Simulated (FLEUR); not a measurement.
# Te2Pd (Merenskyite): equation of state with AM05

The system is Te2Pd (Merenskyite).

```xyz
3
Lattice="4.0365 0.0000 0.0000 -2.0183 3.4957 0.0000 0.0000 0.0000 5.1262" Properties=species:S:1:pos:R:3 pbc="T T T"
Te    2.0183    1.1652    3.8446
Te    0.0000    2.3305    1.2815
Pd    0.0000    0.0000    0.0000
```

```
Program             : FLEUR MaX-R8.1 (later development tree)
Task                : equation of state
Functional          : AM05
Potentials or basis : all-electron
Basis               : FLAPW
Kmax                : 4.58 1/bohr
k mesh              : 8 × 8 × 5
Occupations         : fermi-dirac, width 0.05 eV
Spin                : no spin polarisation
```

The equilibrium volume is 24.72 Å³/atom and the bulk modulus at fixed shape and positions is 90 GPa. The pressure derivative of the bulk modulus is 4.5 (rough: it moves with the points fitted).

Energy against volume, from the lowest point:
```csv
volume (Å³/atom),energy (meV/atom)
22.664,55.00
23.147,30.35
24.111,2.99
25.075,0.00
25.558,6.16
```

Caveat: the cell was scaled at fixed shape and fractional positions, which overstates the stiffness of a crystal with free parameters, most of all of layers and chains. The run has no spin-orbit coupling, so splittings on Te are missing.
